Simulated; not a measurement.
A plane-wave DFT run (scalar-relativistic PAW potentials unless the input names others): input and command.

```yaml
crystal:
  lattice:
    - [0.0, 2.6170500298, 2.6170500298]
    - [2.6170500298, 0.0, 2.6170500298]
    - [2.6170500298, 2.6170500298, 0.0]
  atoms:
    - { symbol: Al, position: [0.0, 0.0, 0.0] }
    - { symbol: P, position: [0.75, 0.75, 0.75] }
basis:
  ecutwfc: 420
kpoints:
  mp_grid: { grid: [10, 10, 10] }
hamiltonian:
  xc: pbesol
scf:
  occupations: { method: gaussian, width: 0.02 }
  mixing: { algorithm: broyden, beta: 1.0, ndim: 1, preconditioner: none }
  max_iter: 75
output:
  forces: true
  eigenvalues: true
  stress: true
```

```bash
dft run input.yaml --threads 1 --pin off --max-ram 2560MiB --backend cpu --events-out ev --progress --plain --runs-dir out
```

Abridged log:
```
Pseudopotentials: kind: paw
Pseudopotential: Al, paw, valence charge 3, recommended cutoff 420 eV (normal)
Pseudopotential: P, paw, valence charge 5, recommended cutoff 420 eV (normal)
Functional definition: PBEsol
Crystal: 2 atoms, lattice volume = 35.848 Å³
Basis set: ecut = 420 eV, 725 PW (Γ), exchange–correlation on 50×50×50 points (8 copies of the dense FFT grid, shifted against one another)
Bands: 8, of which v1, the nominal top of the filled ones, is band 4 counted from 1 (3 counted from 0)
Symmetry: 24 space group operations
Space group: F-43m (ITA 216), of the structure as read, at distance tolerance 3.3e-5 Å
k-points: 47 of 1000 (time reversal used)
Initial density: superposition of atomic densities (neutral atoms: chi_scale 0, normalization atom), corrected by the library's trained network
Initial wavefunctions: pseudopotential atomic-orbital guess
Functional: x = pbesol(κ = 0.804, μ = 0.12345679), c = pbesol(β = 0.046)
SCF iter   1: F=—  HF=-1265.523456 eV  |F-HF|=—  |Δ(HF+E_count)|=         —  Δρ=3.31e-3  dr2=6.22e-3  ethr=1.77e-3  ⟨swp⟩=6.5  Hψ=3640  notcnv=0
SCF iter   2: F=—  HF=-1265.523133 eV  |F-HF|=—  |Δ(HF+E_count)|=   3.24e-4  Δρ=2.49e-3  dr2=3.60e-3  ethr=7.77e-5  ⟨swp⟩=3.4  Hψ=1275  notcnv=0  κ⁻¹=1.0e0(r=1)
SCF iter   3: F=—  HF=-1265.521747 eV  |F-HF|=—  |Δ(HF+E_count)|=   1.39e-3  Δρ=3.80e-4  dr2=7.80e-5  ethr=4.50e-5  ⟨swp⟩=2.1  Hψ=735  notcnv=0  κ⁻¹=1.0e0(r=1)
SCF iter   4: F=—  HF=-1265.521720 eV  |F-HF|=—  |Δ(HF+E_count)|=   2.70e-5  Δρ=6.31e-5  dr2=2.01e-6  ethr=9.75e-7  ⟨swp⟩=2.2  Hψ=568  notcnv=0  κ⁻¹=1.0e0(r=1)
SCF iter   5: F=—  HF=-1265.521719 eV  |F-HF|=—  |Δ(HF+E_count)|=   6.64e-7  Δρ=1.86e-5  dr2=1.91e-7  ethr=2.51e-8  ⟨swp⟩=2.4  Hψ=581  notcnv=0  κ⁻¹=1.0e0(r=1)
SCF iter   6: F=—  HF=-1265.521719 eV  |F-HF|=—  |Δ(HF+E_count)|=   2.20e-8  Δρ=1.54e-5  dr2=1.40e-7  ethr=1.25e-9  ⟨swp⟩=6.1  Hψ=2051  notcnv=0  κ⁻¹=1.0e0(r=1)
SCF iter   7: F=-1265.521719 eV  HF=-1265.521719 eV  |F-HF|=2.99e-9  |Δ(HF+E_count)|=   5.39e-8  Δρ=2.72e-6  dr2=4.06e-9  ethr=1.25e-9  ⟨swp⟩=3.0  Hψ=1413  notcnv=0
SCF 1 converged in 7 iterations: F = -1265.521719 eV  dr2 = 4.06e-9
SCF converged after 7 iterations
Stability not checked: this state was not tested for a lower state beside it, because the mixer in use, unlike msr1, does not test its closes by its own steps (another_mixer; see scf.mixing.algorithm and scf.lower_state_search)
Free energy (F): -1265.521719 eV
Harris-Foulkes:  -1265.521719 eV  (|F-HF|=2.99e-9)
Internal energy: -1265.521719 eV  (E = F + TS)
E sigma→0 (E₀):  -1265.521719 eV
Fermi energy:    6.870115 eV
--- Forces (eV/Å), atoms counted from 1 ---
  atom   1  Al     0.00000000     0.00000000     0.00000000
  atom   2  P      0.00000000     0.00000000     0.00000000
--- Stress (GPa, compression-positive) ---
       15.070315       0.000000       0.000000
        0.000000      15.070315       0.000000
        0.000000       0.000000      15.070315
  P = ⅓ Tr σ = 15.0703 GPa (150.703 kbar)
```

One setting here is unusual or wrong in general: mixing far too strong (scf.mixing: not typed → {"algorithm": "broyden", "beta": 1.0, "ndim": 1, "preconditioner": "none"}). For this cell it did little harm to the result: the run converged in 7 SCF iterations with an energy at zero smearing within 0.01 meV/atom of the reference's, pressure 15.07 GPa, largest force 0.000 eV/Å, gap on the mesh 1.16 eV. A reference run on usual settings, whose relaxation ended at this geometry, converged, and the end of its own relaxation has pressure 15.07 GPa, largest force 0.000 eV/Å, gap on the mesh 1.16 eV (its cell was held, or driven to that pressure on purpose).

Time: 1 s on 1 thread of Intel(R) Xeon(R) 6975P-C (Granite Rapids), on a shared host, peak memory 0.34 GiB.